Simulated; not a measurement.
Runs of the program on Ti2O. It takes space group P-3m1 (No. 164, trigonal). Conventional cell: a = 2.919 Å, b = 2.919 Å, c = 4.713 Å, α = 90.00°, β = 90.00°, γ = 120.00°. Ti (site symmetry 3m) has 3 O at 2.14 Å as nearest neighbours. O (site symmetry -3m) is surrounded by 6 Ti at 2.14 Å.

```csv
task,level,potentials or basis,spin,cell,k mesh,cutoff (eV),smearing,points for each segment of the path,other keys,mesh quality,gap on the mesh (eV),pressure (GPa),largest force (eV/Å)
relaxation of the atoms,r2SCAN+D4,built-in PAW,off,"atoms relaxed from: atoms moved at random, drawn with an rms of 0.02 Å",8 × 8 × 5,500,fermi-dirac 0.05 eV,-,scf.algorithm = density_mixing,not flagged,none,8.3,-
band structure,r2SCAN,SPMS NC,"non-collinear, antiferromagnetic start",cell strained at random at fixed volume,8 × 8 × 4,1034,methfessel-paxton 0.1 eV,14,-,not flagged,none,8.6,0.69
relaxation of cell and atoms,r2SCAN+rVV10,JTH PAW,off,relaxed,10 × 10 × 6,1380,fixed,-,-,not flagged,none,0.0,-
density of states,PBEsol+D4,built-in PAW polarizable,off,as given,10 × 10 × 6,420,tetrahedron,-,-,not flagged,none,2.6,1.27
density of states,BPBE+D3(BJ),SPMS NC,off,volume scaled by 1.04,10 × 10 × 6,1034,methfessel-paxton 0.1 eV,-,-,not flagged,none,(a),(b)
electrostatic potential,r2SCAN0,JTH PAW,off,volume scaled by 0.92,7 × 7 × 4,1380,fermi-dirac 0.025 eV,-,-,coarse,none,29.4,1.00
```

Q: Estimate the missing entries.

A: (a) -12.5; (b) 1.06.

Caveats: some runs use coarse meshes; semilocal functionals often make such compounds metallic where correlation or magnetic order opens a gap, which also shifts bond lengths (some runs); pairwise dispersion overbinds metals, which lowers pressure and volume (some runs); the PAW data sets come from PBE, with cores solved anew for the run's functional, which leaves a small shift of forces and pressure (some runs); the thresholds are loose for stress (some runs); the potentials were made for another functional, which shifts forces and pressure (some runs); the meta-GGA runs on potentials made for a GGA (some runs); the magnetic or orbital state may not be the lowest (some runs).

A gap of «none» marks a metal or a gap under the smearing width.

Runs at the PBE level aren't shown here.

Cost: 6 timed runs behind this (inputs of 3 atoms) needed 3.2 s to 5.8 min of wall time each (median 76 s), on 2 threads of Arm Neoverse V1. Of these: r2SCAN+D4 relaxation, 56 s; r2SCAN band structure, 5.8 min. Launch command: `dft run input.yaml --threads 2 --pin off --max-ram 5120MiB --backend cpu --events-out ev --progress --plain --runs-dir out`. This isn't a like-for-like benchmark. The hosts were shared with other jobs. The program was a development build.
